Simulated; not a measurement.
¹¹⁹Sn Mössbauer parameters in SnS

Cell: a computed structure from the Materials Project (it need not be an observed phase), its atoms then relaxed with PBE in this cell.

```cif
data_SnS
_symmetry_space_group_name_H-M 'Pnma'
_symmetry_Int_Tables_number 62
_cell_length_a 11.3920
_cell_length_b 3.9569
_cell_length_c 4.5328
_cell_angle_alpha 90.000
_cell_angle_beta 90.000
_cell_angle_gamma 90.000
loop_
_atom_site_label
_atom_site_type_symbol
_atom_site_symmetry_multiplicity
_atom_site_Wyckoff_symbol
_atom_site_fract_x
_atom_site_fract_y
_atom_site_fract_z
Sn Sn 4 c 0.6204 0.2500 0.3629
S S 4 c 0.3503 0.2500 0.0244
```

One atom of each set is listed.

Computed with an electronic-structure code: DFT, PBE, plane waves and PAW, scalar-relativistic, 420 eV cutoff, Γ-centred 3×8×7 k-points, Fermi–Dirac smearing 0.01 eV.

Isomer shifts (against SnO₂) follow from the electron density at the nucleus, δ = α(ρ − ρ₀), with α = 0.099 mm s⁻¹ a₀³ and ρ₀ = 183191.44 a₀⁻³ from a line fitted to 8 measured compounds at this level of theory (rms miss 0.12 mm/s). ΔE_Q = ½eQV_zz(1 + η²/3)^½ with Q = -0.132 b for the 23.9 keV state.

Task: What would the ¹¹⁹Sn spectrum's parameters be?

Result: 

| site | atoms | first shell | ρ − ρ₀ (a₀⁻³) | δ (mm/s) | ΔE_Q (mm/s) | η |
| --- | --- | --- | --- | --- | --- | --- |
| Sn | 4 | 3 S at 2.67 Å | 33.5 | 3.31 | 0.98 | 0.36 |

The shift of Sn is typical of Sn(II), and the large splitting points to a stereochemically active lone pair.

Without spin–orbit coupling (the program notes it for Sn) the gradients can shift by some per cent, and by up to a factor of two, as the program warns. Shifts outside the range of the fitted compounds (-0.5 to 3.2 mm/s for Sn) are extrapolations.

Run time: the run behind this (8 atoms in its input) took 2.8 min of wall time on one thread of Arm Neoverse N1, with a peak memory of 0.63 GiB. Command: `dft run input.yaml --threads 1 --pin off --max-ram 3072MiB --backend cpu --events-out ev --progress --plain --runs-dir out`. The host was shared, so the time is rough. The program was a development build.
